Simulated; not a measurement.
A relaxation computed with an electronic-structure code, from input to last step.

```yaml
crystal:
  lattice:
    - [1.500843248, 0.8665122532, 5.76671378]
    - [-1.500843248, 0.8665122532, 5.76671378]
    - [0.0, -1.7330245065, 5.76671378]
  atoms:
    - { symbol: Al, position: [0.80706128, 0.80706128, 0.80706128] }
    - { symbol: Al, position: [0.30673961, 0.30673961, 0.30673961] }
    - { symbol: O, position: [0.97182741, 0.97182741, 0.97182741] }
    - { symbol: O, position: [0.41787587, 0.41787587, 0.41787587] }
    - { symbol: O, position: [0.19349481, 0.19349481, 0.19349481] }
basis:
  ecutwfc: 420
kpoints:
  mp_grid: { grid: [12, 12, 12] }
hamiltonian:
  xc: pbe
scf:
  occupations: { method: gaussian, width: 0.02 }
output:
  forces: true
  stress: true
  eigenvalues: true
relax:
  adjacent_minimum: "off"
  f_tol: 0.005
  max_steps: 80
  cell: { stress_tol: 0.05 }
```

```bash
dft run input.yaml --threads 1 --pin off --max-ram 2560MiB --backend cpu --events-out ev --progress --plain --runs-dir out
```

Computed with an electronic-structure code, DFT PBE, scalar-relativistic, plane waves, PAW.

Of 8 frames 7 are shown, positions in Å and forces in eV/Å; the SCF threshold varies from step to step. Steps run on the plane waves of an earlier cell, with a Pulay correction in the pressure. The basis is chosen afresh for the last frame, the zero of the energies, and at times for earlier ones too; energy and pressure step there, also at an unchanged geometry.

```xyz
5
Lattice="1.5008 0.8665 5.7667 -1.5008 0.8665 5.7667 0.0000 -1.7330 5.7667" Properties=species:S:1:pos:R:3:forces:R:3 pbc="T T T" step=1 free_energy_over_end_meV_per_atom=7.19 pressure_GPa=7.67
Al    0.0000    0.0000   13.9623    0.0000    0.0000   -0.0216
Al    0.0000    0.0000    5.3066    0.0000    0.0000    0.0027
O     0.0000    0.0000   16.8128    0.0000    0.0000   -0.0091
O     0.0000    0.0000    7.2293    0.0000    0.0000   -0.0502
O     0.0000    0.0000    3.3475    0.0000    0.0000    0.0782
5
Lattice="1.5075 0.8704 5.8018 -1.5075 0.8704 5.8018 0.0000 -1.7407 5.8018" Properties=species:S:1:pos:R:3:forces:R:3 pbc="T T T" step=2 free_energy_over_end_meV_per_atom=3.03 pressure_GPa=4.02
Al    0.0000    0.0000   14.0470    0.0000    0.0000   -0.0189
Al    0.0000    0.0000    5.3391    0.0000    0.0000    0.0071
O     0.0000    0.0000   16.9155    0.0000    0.0000   -0.0113
O     0.0000    0.0000    7.2722    0.0000    0.0000   -0.0016
O     0.0000    0.0000    3.3686    0.0000    0.0000    0.0248
5
Lattice="1.5164 0.8755 5.8295 -1.5164 0.8755 5.8295 0.0000 -1.7510 5.8295" Properties=species:S:1:pos:R:3:forces:R:3 pbc="T T T" step=3 free_energy_over_end_meV_per_atom=1.83 pressure_GPa=0.15
Al    0.0000    0.0000   14.1134    0.0000    0.0000    0.0097
Al    0.0000    0.0000    5.3651    0.0000    0.0000   -0.0003
O     0.0000    0.0000   16.9963    0.0000    0.0000   -0.0036
O     0.0000    0.0000    7.3090    0.0000    0.0000   -0.0259
O     0.0000    0.0000    3.3829    0.0000    0.0000    0.0201
5
Lattice="1.5167 0.8757 5.8309 -1.5167 0.8757 5.8309 0.0000 -1.7514 5.8309" Properties=species:S:1:pos:R:3:forces:R:3 pbc="T T T" step=4 free_energy_over_end_meV_per_atom=1.85 pressure_GPa=0.00
Al    0.0000    0.0000   14.1173    0.0000    0.0000    0.0016
Al    0.0000    0.0000    5.3663    0.0000    0.0000    0.0040
O     0.0000    0.0000   17.0000    0.0000    0.0000   -0.0014
O     0.0000    0.0000    7.3099    0.0000    0.0000   -0.0013
O     0.0000    0.0000    3.3846    0.0000    0.0000   -0.0029
5
Lattice="1.5168 0.8757 5.8300 -1.5168 0.8757 5.8300 0.0000 -1.7515 5.8300" Properties=species:S:1:pos:R:3:forces:R:3 pbc="T T T" step=5 free_energy_over_end_meV_per_atom=1.85 pressure_GPa=0.00
Al    0.0000    0.0000   14.1153    0.0000    0.0000   -0.0005
Al    0.0000    0.0000    5.3658    0.0000    0.0000    0.0018
O     0.0000    0.0000   16.9970    0.0000    0.0000   -0.0009
O     0.0000    0.0000    7.3086    0.0000    0.0000   -0.0003
O     0.0000    0.0000    3.3838    0.0000    0.0000   -0.0001
5
Lattice="1.5168 0.8757 5.8300 -1.5168 0.8757 5.8300 0.0000 -1.7515 5.8300" Properties=species:S:1:pos:R:3:forces:R:3 pbc="T T T" step=6 free_energy_over_end_meV_per_atom=0.02 pressure_GPa=0.35
Al    0.0000    0.0000   14.1153    0.0000    0.0000   -0.0007
Al    0.0000    0.0000    5.3658    0.0000    0.0000    0.0018
O     0.0000    0.0000   16.9970    0.0000    0.0000   -0.0009
O     0.0000    0.0000    7.3086    0.0000    0.0000   -0.0004
O     0.0000    0.0000    3.3838    0.0000    0.0000    0.0002
5
Lattice="1.5174 0.8761 5.8351 -1.5174 0.8761 5.8351 0.0000 -1.7521 5.8351" Properties=species:S:1:pos:R:3:forces:R:3 pbc="T T T" step=8 free_energy_over_end_meV_per_atom=0.00 pressure_GPa=0.02
Al    0.0000    0.0000   14.1276    0.0000    0.0000   -0.0009
Al    0.0000    0.0000    5.3708    0.0000    0.0000    0.0010
O     0.0000    0.0000   17.0117    0.0000    0.0000    0.0002
O     0.0000    0.0000    7.3150    0.0000    0.0000   -0.0004
O     0.0000    0.0000    3.3866    0.0000    0.0000    0.0001
```

The run took 3.4 min on 1 thread of Intel(R) Xeon(R) Processor @ 2.50GHz (Skylake/Cascade Lake), on a shared host, peak memory 0.48 GiB.